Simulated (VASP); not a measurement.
Runs of VASP 6.6.1 on CsCaF3. Symmetry: Pm-3m, No. 221, cubic system. The conventional cell has a = 4.521 Å, b = 4.521 Å, c = 4.521 Å, α = 90.00°, β = 90.00°, γ = 90.00°. Around Cs (site symmetry m-3m) lie 12 F at 3.20 Å. Around Ca (site symmetry m-3m) lie 6 F at 2.26 Å. F (site symmetry 4/mmm) is surrounded by 2 Ca at 2.26 Å. The cell comes from a database or a generator and needn't be the stable form of this composition.

```tsv
task	level	cell	cutoff (eV)	smearing	gap on the mesh (eV)	pressure (GPa)	relaxed volume (Å³/atom)
single point	PBE	as given	520	gaussian 0.014 eV	(c)	(b)	-
relaxation of cell and atoms	BLYP+D3(BJ)	relaxed	600	fermi-dirac 0.05 eV	7.21	0.0	(a)
relaxation of cell and atoms	BLYP+D4	relaxed	600	fermi-dirac 0.05 eV	7.03	0.0	19.29
relaxation of cell and atoms	BLYP+D3	relaxed	600	fermi-dirac 0.05 eV	6.94	0.0	19.57
```

Alike in all rows: potentials or basis VASP PAW PBE potentials, release 64 (Cs_sv, Ca_sv, F); no spin polarisation; k mesh 6 × 6 × 6.

Fill in the values left out.

(a) 18.78; (b) 2.2; (c) 7.15.

Caveats: spin-orbit coupling is left out, which moves the levels of the heavy elements; the PAW data sets were made with another functional, which shifts forces and pressure a little (some runs).

A k mesh can miss the band edges, and the runs leave out spin-orbit coupling on Cs.

Wall time of the runs with 5 atoms in the input: PBE single point, 31 s; BLYP+D3(BJ) cell relaxation, 1.7 min; BLYP+D3 cell relaxation, 2.3 min; BLYP+D4 cell relaxation, 2.4 min. They ran on one MPI rank of Intel Xeon Platinum 8488C (Sapphire Rapids). Launch command: `mpirun -np 1 vasp_std > vasp.out`. The times give a sense of scale, and aren't a controlled comparison. The hosts were shared with other jobs, which can slow a run.
